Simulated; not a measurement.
# Pressure against volume: TiO

```cif
data_structure
_symmetry_space_group_name_H-M 'P 1'
_symmetry_Int_Tables_number 1
_cell_length_a 3.0356
_cell_length_b 3.0356
_cell_length_c 3.0356
_cell_angle_alpha 60.000
_cell_angle_beta 60.000
_cell_angle_gamma 60.000
_cell_volume 19.78
loop_
_atom_site_label
_atom_site_type_symbol
_atom_site_fract_x
_atom_site_fract_y
_atom_site_fract_z
_atom_site_occupancy
Ti1 Ti 0.00000 0.00000 0.00000 1
O1 O 0.50000 0.50000 0.50000 1
```

The runs use the primitive cell with vectors (0.000, 2.147, 2.147), (2.147, 0.000, 2.147), (2.147, 2.147, 0.000) Å, to which the k mesh refers.

The cell is COD entry 1536851, as deposited and not checked against the literature; nothing was relaxed.

Levels of theory: DFT, PBE, all-electron LAPW, scalar-relativistic; DFT, PBE, PAW with the program's default frozen-core files, scalar-relativistic.

For LAPW: a Γ-centred 16×16×16 k mesh, Fermi–Dirac smearing of 0.08 eV, basis error target 0.5 meV/atom, no spin polarisation. PAW takes a cutoff of 420 eV at this cell. The runs share mesh, smearing and spin set-up. Plane-wave (PAW) pressures include the program's estimate of the Pulay term.

The cell above is scaled evenly, with fractional coordinates and shape held.

```
V/V(cell)  V (Å³/atom)  P, LAPW (GPa)  P, PAW (GPa)  free energy over the lowest listed, PAW (meV/atom)
   0.9405        9.301          13.37         13.36                                                19.9
   0.9700        9.593           5.28          5.28                                                 3.1
   1.0000        9.890          -1.71         -1.69                                                 0.0
   1.0300       10.187          -7.63         -7.60                                                 8.8
   1.0600       10.483              ?             ?                                                   ?
```

(1) Fill in the row V/V(cell) = 1.0600.

(2) What do Birch–Murnaghan fits to the pressures give?

## Answers

(1) P, LAPW (GPa) = -12.65, P, PAW (GPa) = -12.60, free energy over the lowest listed, PAW (meV/atom) = 27.6.

(2) LAPW: V0 = 9.81 Å³/atom, B0 = 222 GPa, B0′ = 4.5; PAW: V0 = 9.81 Å³/atom, B0 = 221 GPa, B0′ = 4.5.

Time and hardware: 10 timed runs behind this (inputs of 2 atoms) took 6.3 to 65 s of wall time each (median 35 s), on one thread of Arm Neoverse N1. Launch command: `dft run input.yaml --threads 1 --pin off --max-ram 2048MiB --backend cpu --events-out ev --progress --plain --runs-dir out`. The hosts were shared with other jobs. The program was a development build.
